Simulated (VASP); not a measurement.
# AlCu3 (Fm-3m) in VASP: a series of runs

Runs on AlCu3. Level: PBE. Tasks: single point.

Everything below comes from runs of VASP 6.6.1. Logs are shortened: lines on timing, memory, paths and dates and some standing lists are left out, and cuts for length are marked.

## (1) The crystal as given

Symmetry: Fm-3m, No. 225, cubic system. The conventional cell has a = 5.776 Å, b = 5.776 Å, c = 5.776 Å, α = 90.00°, β = 90.00°, γ = 90.00°. Cu (site symmetry -43m) is surrounded by 4 Al at 2.50 Å and 4 Cu at 2.50 Å. Cu (site symmetry m-3m) is surrounded by 8 Cu at 2.50 Å. Al (site symmetry m-3m) is surrounded by 8 Cu at 2.50 Å.

The cell comes from a database or a generator and needn't be the stable form of this composition.

## (2) Single point, PBE

Input file INCAR:

```
  PREC = Accurate
  ENCUT = 400
  EDIFF = 1E-6
  ISMEAR = 0
  SIGMA = 0.1
  LREAL = F
  LASPH = T
  NELM = 100
  ALGO = Normal
  ISIF = 2
  LWAVE = F
  LCHARG = F
  GGA = PE
  NBANDS = 26
  ADDGRID = F
```

Input file KPOINTS:

```
Automatic mesh
0
Gamma
  2 2 2
```

Input file POSCAR:

```
AlCu3
1.0
    0.0000000000      2.8880109880      2.8880109880
    2.8880109880      0.0000000000      2.8880109880
    2.8880109880      2.8880109880      0.0000000000
Cu Al
3 1
Direct
    0.7500000000      0.7500000000      0.7500000000
    0.2500000000      0.2500000000      0.2500000000
    0.5000000000      0.5000000000      0.5000000000
    0.0000000000      0.0000000000      0.0000000000
```

Potentials or basis: VASP PAW PBE potentials, release 64 (Cu, Al).

On the command line:

```console
> cat potpaw_PBE.64/Cu/POTCAR potpaw_PBE.64/Al/POTCAR > POTCAR
> mpirun -np 1 vasp_std > vasp.out
```

OUTCAR:

```text
PREC = Accurate
   ENCUT = 400
   EDIFF = 1E-6
   ISMEAR = 0
   LREAL = F
   LASPH = T
   NELM = 100
   ISIF = 2
   GGA = PE

 Found      3 irreducible k-points:

 Following reciprocal coordinates:
            Coordinates               Weight
  0.000000  0.000000  0.000000      1.000000
  0.500000  0.000000  0.000000      4.000000
  0.500000  0.500000  0.000000      3.000000
   k-points           NKPTS =      3   k-points in BZ     NKDIM =      3   number of bands    NBANDS=     26
   number of dos      NEDOS =    301   number of ions     NIONS =      4
   total plane-waves  NPLWV =  21952
   dimension x,y,z NGX =    28 NGY =   28 NGZ =   28
   dimension x,y,z NGXF=    56 NGYF=   56 NGZF=   56
   ions per type =               3   1
   NGX,Y,Z   is equivalent  to a cutoff of  11.40, 11.40, 11.40 a.u.
   NGXF,Y,Z  is equivalent  to a cutoff of  22.79, 22.79, 22.79 a.u.
 SYSTEM =  unknown system
   PREC   = accura    normal or accurate (medium, high low for compatibility)
   ISTART =      0    job   : 0-new  1-cont  2-samecut
   ICHARG =      2    charge: 1-file 2-atom 10-const
   ISPIN  =      1    spin polarized calculation?
   LNONCOLLINEAR =      F non collinear calculations
   LSORBIT =      F    spin-orbit coupling
   LASPH  =      T    aspherical Exc in radial PAW
   ENCUT  =  400.0 eV  29.40 Ry    5.42 a.u.   6.66  6.66  6.66*2*pi/ulx,y,z
   NELM   =    100;   NELMIN=  2; NELMDL= -5     # of ELM steps
   EDIFF  = 0.1E-05   stopping-criterion for ELM
   LREAL  =      F    real-space projection
   EDIFFG = 0.1E-04   stopping-criterion for IOM
   NSW    =      0    number of steps for IOM
   IBRION =     -1    ionic relax: 0-MD 1-quasi-New 2-CG
   NFREE  =      0    steps in history (QN), initial steepest desc. (CG)
   ISIF   =      2    stress and relaxation
   ISYM   =      2    0-nonsym 1-usesym 2-fastsym
   POTIM  = 0.5000    time-step for ionic-motion
   TEBEG  =    0.0;   TEEND  =   0.0 temperature during run
   PSTRESS=    0.0 pullay stress
   NELECT =      36.0000    total number of electrons
   NUPDOWN=      -1.0000    fix difference up-down
   EMIN   =  10.00;   EMAX   =-10.00  energy-range for DOS
   EFERMI =   0.00;   METHOD = LEGACY
   ISMEAR =     0;   SIGMA  =   0.10  broadening in eV -4-tet -1-fermi 0-gaus
   EFERMI_NEDOS =   21; number of points for ismear=-14 and -15
   IALGO  =     38    algorithm
   IMIX   =      4    mixing-type and parameters
     AMIX     =   0.40;   BMIX     =  1.00
     AMIX_MAG =   1.60;   BMIX_MAG =  1.00
  volume/ion in A,a.u.               =      12.04        81.28
  Fermi-wavevector in a.u.,A,eV,Ry     =   1.485594  2.807366 30.027919  2.206990
  Thomas-Fermi vector in A             =   2.598986
   LORBIT       =      0    0 simple, 1 ext, 2 COOP (PROOUT), +10 PAW based schemes
   GGA     = PE    functional components
   LHFCALC =     F    Hartree Fock is set to
   AEXX    =    0.0000 exact exchange contribution
   IVDW    =     0    specifies the selected vdW correction
   LEPSILON=     F    determine dielectric tensor
   LRPA    =     F    only Hartree local field effects (RPA)
 non-spin polarized calculation
 Gauss-broadening in eV      SIGMA  =   0.10
  energy-cutoff  :      400.00
  volume of cell :       48.18
 maximum number of plane-waves:       893
 NGX is ok and might be reduce to    28
   NGX = 13   NGY = 13   NGZ = 13

 number of electron      35.9999963 magnetization

 Free energy of the ion-electron system (eV)
  ---------------------------------------------------
  ext. energy  EPLUGINS =         0.00000000
  ---------------------------------------------------
  free energy    TOTEN  =       -14.85145029 eV

  energy without entropy =      -14.84157521  energy(sigma->0) =      -14.84651275

 E-fermi :  10.8674     XC(G=0): -12.3205

 val. band max:       10.7468193946   @ k =   0.5000   0.5000   0.0000
 cond. band min:      10.9880751840   @ k =   0.5000   0.5000   0.0000
 fundamental gap:      0.2412557894
 Fermi energy:        10.8674472893

 k-point     1 :       0.0000    0.0000    0.0000
  band No.  band energies     occupation
      1      -1.9238      2.00000
      2       4.0036      2.00000
      3       4.0036      2.00000
      4       4.0386      2.00000
      5       4.0386      2.00000
      6       4.0386      2.00000
[... 18 lines left out ...]
     25      15.5675      0.00000
     26      15.5675      0.00000

 k-point     2 :       0.5000    0.0000    0.0000
  band No.  band energies     occupation
      1       1.0422      2.00000
      2       1.5475      2.00000
      3       4.1394      2.00000
      4       4.1394      2.00000
      5       4.6134      2.00000
      6       4.6677      2.00000
[... 18 lines left out ...]
     25      19.0914      0.00000
     26      21.0466      0.00000

 k-point     3 :       0.5000    0.5000    0.0000
  band No.  band energies     occupation
      1       1.8785      2.00000
      2       2.1834      2.00000
      3       3.5338      2.00000
      4       3.7594      2.00000
      5       4.7160      2.00000
      6       4.7160      2.00000
[... 18 lines left out ...]
     25      20.5974      0.00000
     26      20.5974      0.00000

------------------------ aborting loop because EDIFF is reached ----------------------------------------

  FORCE on cell =-STRESS in cart. coord.  units (eV):
  Direction    XX          YY          ZZ          XY          YZ          ZX
  --------------------------------------------------------------------------------------
  -------------------------------------------------------------------------------------
  Total        2.4481591      2.4481591      2.4481591      0.0000000      0.0000000     -0.0000000
  in kB       81.4186125     81.4186125     81.4186125      0.0000000      0.0000000     -0.0000000
  external PRESSURE =      81.4186125 kB  Pullay stress =       0.0000000 kB

 VOLUME and BASIS-vectors are now :
 -----------------------------------------------------------------------------
  energy-cutoff  :      400.00
  volume of cell :       48.18
      direct lattice vectors                 reciprocal lattice vectors
     0.000000000  2.888010988  2.888010988    -0.173129535  0.173129535  0.173129535
     2.888010988  0.000000000  2.888010988     0.173129535 -0.173129535  0.173129535
     2.888010988  2.888010988  0.000000000     0.173129535  0.173129535 -0.173129535

 POSITION                                       TOTAL-FORCE (eV/Angst)
 -----------------------------------------------------------------------------------
      4.33202      4.33202      4.33202         0.000000     -0.000000     -0.000000
      1.44401      1.44401      1.44401        -0.000000      0.000000     -0.000000
      2.88801      2.88801      2.88801         0.000000      0.000000      0.000000
      0.00000      0.00000      0.00000         0.000000      0.000000      0.000000
 -----------------------------------------------------------------------------------
    total drift:                                0.000000      0.000000      0.000000

  FREE ENERGIE OF THE ION-ELECTRON SYSTEM (eV)
  ---------------------------------------------------
  free  energy   TOTEN  =       -14.8514502917 eV

  energy  without entropy=      -14.8415752131  energy(sigma->0) =      -14.84651275
```

Run time: 8.1 s. Hardware: 1 thread of Intel Xeon Platinum 8259CL at 2.50GHz (Skylake/Cascade Lake), shared host; peak memory 0.15 GiB.

The run converged, but some of its settings lie outside the range that counts as converged, so its numbers aren't taken as properties of the crystal.

What came out:

```yaml
Free_energy: -14.8515 eV
Pressure: 8.1 GPa
Band_gap_on_the_k_mesh: none (metal or under the smearing width)
```

Caveat: the k mesh is coarse (spacing up to 0.94 Å⁻¹), so the values aren't converged.

## (3) Single point, PBE

INCAR is that of step 2.

KPOINTS is that of step 2.

Input file POSCAR:

```
AlCu3
1.0
    0.0000000000      2.8880109880      2.8880109880
    2.8880109880      0.0000000000      2.8880109880
    2.8880109880      2.8880109880      0.0000000000
Cu Al
3 1
Direct
    0.7356810000      0.7300070000      0.7614400000
    0.2731870000      0.2520390000      0.2306780000
    0.5098200000      0.5036970000      0.4975940000
   -0.0032560000      0.0106290000     -0.0174080000
```

Potentials or basis: VASP PAW PBE potentials, release 64 (Cu, Al).

On the command line:

```console
> cat potpaw_PBE.64/Cu/POTCAR potpaw_PBE.64/Al/POTCAR > POTCAR
> mpirun -np 1 vasp_std > vasp.out
```

Run time: 11 s. Hardware: 1 thread of Intel Xeon Platinum 8259CL at 2.50GHz (Skylake/Cascade Lake), shared host; peak memory 0.15 GiB.

These settings aren't checked as converged: the numbers below hold their error.

Results:

- Free energy: -14.7446 eV
- Pressure: 9.3 GPa
- Largest force: 1.085 eV/Å
- Band gap on the k mesh: none (metal or under the smearing width)

Caveat: the k mesh is coarse (spacing up to 0.94 Å⁻¹), so the values aren't converged.

## (4) Single point, PBE

INCAR: that of step 3 with these lines changed.

```diff
@@ -1,3 +1,3 @@
   PREC = Accurate
-  ENCUT = 400
+  ENCUT = 450
   EDIFF = 1E-6
```

KPOINTS is that of step 3.

Input file POSCAR:

```
AlCu3
1.0
    0.0000000000      2.8880109880      2.8880109880
    2.8880109880      0.0000000000      2.8880109880
    2.8880109880      2.8880109880      0.0000000000
Cu Al
3 1
Direct
    0.7500000000      0.7500000000      0.7500000000
    0.2500000000      0.2500000000      0.2500000000
    0.5000000000      0.5000000000      0.5000000000
    0.0000000000      0.0000000000      0.0000000000
```

On the command line:

```console
> cat potpaw_PBE.64/Cu/POTCAR potpaw_PBE.64/Al/POTCAR > POTCAR
> mpirun -np 1 vasp_std > vasp.out
```

Run time: 8.1 s. Hardware: 1 thread of Intel Xeon Platinum 8259CL at 2.50GHz (Skylake/Cascade Lake), shared host; peak memory 0.15 GiB.

The run converged, but some of its settings lie outside the range that counts as converged, so its numbers aren't taken as properties of the crystal.

What came out:

| Quantity | Value |
| --- | --- |
| Free energy | -14.8482 eV |
| Pressure | 8.2 GPa |
| Band gap on the k mesh | none (metal or under the smearing width) |

Caveat: the k mesh is coarse (spacing up to 0.94 Å⁻¹), so the values aren't converged.

## (5) Single point, PBE

INCAR is that of step 4.

KPOINTS is that of step 4.

Input file POSCAR:

```
AlCu3
1.0
    0.0000000000      2.8880109880      2.8880109880
    2.8880109880      0.0000000000      2.8880109880
    2.8880109880      2.8880109880      0.0000000000
Cu Al
3 1
Direct
    0.7356810000      0.7300070000      0.7614400000
    0.2731870000      0.2520390000      0.2306780000
    0.5098200000      0.5036970000      0.4975940000
   -0.0032560000      0.0106290000     -0.0174080000
```

On the command line:

```console
> cat potpaw_PBE.64/Cu/POTCAR potpaw_PBE.64/Al/POTCAR > POTCAR
> mpirun -np 1 vasp_std > vasp.out
```

It took 12 s on 1 thread of Intel Xeon Platinum 8259CL at 2.50GHz (Skylake/Cascade Lake), shared host; peak memory 0.15 GiB.

These settings aren't checked as converged: the numbers below hold their error.

Results:

| Property | Result |
| --- | --- |
| Free energy | -14.7414 eV |
| Pressure | 9.3 GPa |
| Largest force | 1.085 eV/Å |
| Band gap on the k mesh | none (metal or under the smearing width) |

Caveat: the k mesh is coarse (spacing up to 0.94 Å⁻¹), so the values aren't converged.

## (6) Single point, PBE

INCAR: that of step 5 with these lines changed.

```diff
@@ -1,3 +1,3 @@
   PREC = Accurate
-  ENCUT = 450
+  ENCUT = 550
   EDIFF = 1E-6
```

KPOINTS is that of step 5.

Input file POSCAR:

```
AlCu3
1.0
    0.0000000000      2.8880109880      2.8880109880
    2.8880109880      0.0000000000      2.8880109880
    2.8880109880      2.8880109880      0.0000000000
Cu Al
3 1
Direct
    0.7500000000      0.7500000000      0.7500000000
    0.2500000000      0.2500000000      0.2500000000
    0.5000000000      0.5000000000      0.5000000000
    0.0000000000      0.0000000000      0.0000000000
```

Potentials or basis: VASP PAW PBE potentials, release 64 (Cu, Al).

On the command line:

```console
> cat potpaw_PBE.64/Cu/POTCAR potpaw_PBE.64/Al/POTCAR > POTCAR
> mpirun -np 1 vasp_std > vasp.out
```

OUTCAR:

```text
PREC = Accurate
   ENCUT = 550
   EDIFF = 1E-6
   ISMEAR = 0
   LREAL = F
   LASPH = T
   NELM = 100
   ISIF = 2
   GGA = PE

 Found      3 irreducible k-points:

 Following reciprocal coordinates:
            Coordinates               Weight
  0.000000  0.000000  0.000000      1.000000
  0.500000  0.000000  0.000000      4.000000
  0.500000  0.500000  0.000000      3.000000
   k-points           NKPTS =      3   k-points in BZ     NKDIM =      3   number of bands    NBANDS=     26
   number of dos      NEDOS =    301   number of ions     NIONS =      4
   total plane-waves  NPLWV =  32768
   dimension x,y,z NGX =    32 NGY =   32 NGZ =   32
   dimension x,y,z NGXF=    64 NGYF=   64 NGZF=   64
   ions per type =               3   1
   NGX,Y,Z   is equivalent  to a cutoff of  13.03, 13.03, 13.03 a.u.
   NGXF,Y,Z  is equivalent  to a cutoff of  26.05, 26.05, 26.05 a.u.
 SYSTEM =  unknown system
   PREC   = accura    normal or accurate (medium, high low for compatibility)
   ISTART =      0    job   : 0-new  1-cont  2-samecut
   ICHARG =      2    charge: 1-file 2-atom 10-const
   ISPIN  =      1    spin polarized calculation?
   LNONCOLLINEAR =      F non collinear calculations
   LSORBIT =      F    spin-orbit coupling
   LASPH  =      T    aspherical Exc in radial PAW
   ENCUT  =  550.0 eV  40.42 Ry    6.36 a.u.   7.81  7.81  7.81*2*pi/ulx,y,z
   NELM   =    100;   NELMIN=  2; NELMDL= -5     # of ELM steps
   EDIFF  = 0.1E-05   stopping-criterion for ELM
   LREAL  =      F    real-space projection
   EDIFFG = 0.1E-04   stopping-criterion for IOM
   NSW    =      0    number of steps for IOM
   IBRION =     -1    ionic relax: 0-MD 1-quasi-New 2-CG
   NFREE  =      0    steps in history (QN), initial steepest desc. (CG)
   ISIF   =      2    stress and relaxation
   ISYM   =      2    0-nonsym 1-usesym 2-fastsym
   POTIM  = 0.5000    time-step for ionic-motion
   TEBEG  =    0.0;   TEEND  =   0.0 temperature during run
   PSTRESS=    0.0 pullay stress
   NELECT =      36.0000    total number of electrons
   NUPDOWN=      -1.0000    fix difference up-down
   EMIN   =  10.00;   EMAX   =-10.00  energy-range for DOS
   EFERMI =   0.00;   METHOD = LEGACY
   ISMEAR =     0;   SIGMA  =   0.10  broadening in eV -4-tet -1-fermi 0-gaus
   EFERMI_NEDOS =   21; number of points for ismear=-14 and -15
   IALGO  =     38    algorithm
   IMIX   =      4    mixing-type and parameters
     AMIX     =   0.40;   BMIX     =  1.00
     AMIX_MAG =   1.60;   BMIX_MAG =  1.00
  volume/ion in A,a.u.               =      12.04        81.28
  Fermi-wavevector in a.u.,A,eV,Ry     =   1.485594  2.807366 30.027919  2.206990
  Thomas-Fermi vector in A             =   2.598986
   LORBIT       =      0    0 simple, 1 ext, 2 COOP (PROOUT), +10 PAW based schemes
   GGA     = PE    functional components
   LHFCALC =     F    Hartree Fock is set to
   AEXX    =    0.0000 exact exchange contribution
   IVDW    =     0    specifies the selected vdW correction
   LEPSILON=     F    determine dielectric tensor
   LRPA    =     F    only Hartree local field effects (RPA)
 non-spin polarized calculation
 Gauss-broadening in eV      SIGMA  =   0.10
  energy-cutoff  :      550.00
  volume of cell :       48.18
 maximum number of plane-waves:      1411
 NGX is ok and might be reduce to    32
   NGX = 15   NGY = 15   NGZ = 15

 number of electron      36.0000008 magnetization

 Free energy of the ion-electron system (eV)
  ---------------------------------------------------
  ext. energy  EPLUGINS =         0.00000000
  ---------------------------------------------------
  free energy    TOTEN  =       -14.85070852 eV

  energy without entropy =      -14.84070304  energy(sigma->0) =      -14.84570578

 E-fermi :  10.8678     XC(G=0): -12.3203

 val. band max:       10.7476876798   @ k =   0.5000   0.5000   0.0000
 cond. band min:      10.9878534241   @ k =   0.5000   0.5000   0.0000
 fundamental gap:      0.2401657443
 Fermi energy:        10.8677705519

 k-point     1 :       0.0000    0.0000    0.0000
  band No.  band energies     occupation
      1      -1.9228      2.00000
      2       4.0016      2.00000
      3       4.0016      2.00000
      4       4.0368      2.00000
      5       4.0368      2.00000
      6       4.0368      2.00000
[... 18 lines left out ...]
     25      15.5695      0.00000
     26      15.5696      0.00000

 k-point     2 :       0.5000    0.0000    0.0000
  band No.  band energies     occupation
      1       1.0424      2.00000
      2       1.5486      2.00000
      3       4.1375      2.00000
      4       4.1375      2.00000
      5       4.6113      2.00000
      6       4.6649      2.00000
[... 18 lines left out ...]
     25      19.0895      0.00000
     26      21.0836      0.00000

 k-point     3 :       0.5000    0.5000    0.0000
  band No.  band energies     occupation
      1       1.8779      2.00000
      2       2.1840      2.00000
      3       3.5333      2.00000
      4       3.7579      2.00000
      5       4.7132      2.00000
      6       4.7132      2.00000
[... 18 lines left out ...]
     25      20.5981      0.00000
     26      20.5981      0.00000

------------------------ aborting loop because EDIFF is reached ----------------------------------------

  FORCE on cell =-STRESS in cart. coord.  units (eV):
  Direction    XX          YY          ZZ          XY          YZ          ZX
  --------------------------------------------------------------------------------------
  -------------------------------------------------------------------------------------
  Total        2.6160261      2.6160261      2.6160261      0.0000000      0.0000000     -0.0000000
  in kB       87.0013798     87.0013798     87.0013798      0.0000000      0.0000000     -0.0000000
  external PRESSURE =      87.0013798 kB  Pullay stress =       0.0000000 kB

 VOLUME and BASIS-vectors are now :
 -----------------------------------------------------------------------------
  energy-cutoff  :      550.00
  volume of cell :       48.18
      direct lattice vectors                 reciprocal lattice vectors
     0.000000000  2.888010988  2.888010988    -0.173129535  0.173129535  0.173129535
     2.888010988  0.000000000  2.888010988     0.173129535 -0.173129535  0.173129535
     2.888010988  2.888010988  0.000000000     0.173129535  0.173129535 -0.173129535

 POSITION                                       TOTAL-FORCE (eV/Angst)
 -----------------------------------------------------------------------------------
      4.33202      4.33202      4.33202        -0.000000     -0.000000     -0.000000
      1.44401      1.44401      1.44401         0.000000      0.000000      0.000000
      2.88801      2.88801      2.88801         0.000000     -0.000000     -0.000000
      0.00000      0.00000      0.00000         0.000000     -0.000000      0.000000
 -----------------------------------------------------------------------------------
    total drift:                               -0.000000     -0.000000      0.000000

  FREE ENERGIE OF THE ION-ELECTRON SYSTEM (eV)
  ---------------------------------------------------
  free  energy   TOTEN  =       -14.8507085243 eV

  energy  without entropy=      -14.8407030382  energy(sigma->0) =      -14.84570578
```

Run time: 9 s. Hardware: 1 thread of Intel Xeon Platinum 8259CL at 2.50GHz (Skylake/Cascade Lake), shared host; peak memory 0.17 GiB.

The run converged, but some of its settings lie outside the range that counts as converged, so its numbers aren't taken as properties of the crystal.

What came out:

```
Free energy            : -14.8507 eV
Pressure               : 8.7 GPa
Band gap on the k mesh : none (metal or under the smearing width)
```

Caveat: the k mesh is coarse (spacing up to 0.94 Å⁻¹), so the values aren't converged.

## (7) The reference run

An earlier run on the cell as given: functional PBEsol; potentials or basis VASP PAW PBE potentials, release 64 (Cu, Al); cutoff 520 eV; k mesh 8 × 8 × 8; occupations fermi-dirac, width 0.05 eV; no spin polarisation.

- Pressure: 0.0 GPa
- Band gap on the k mesh: none (metal or under the smearing width)
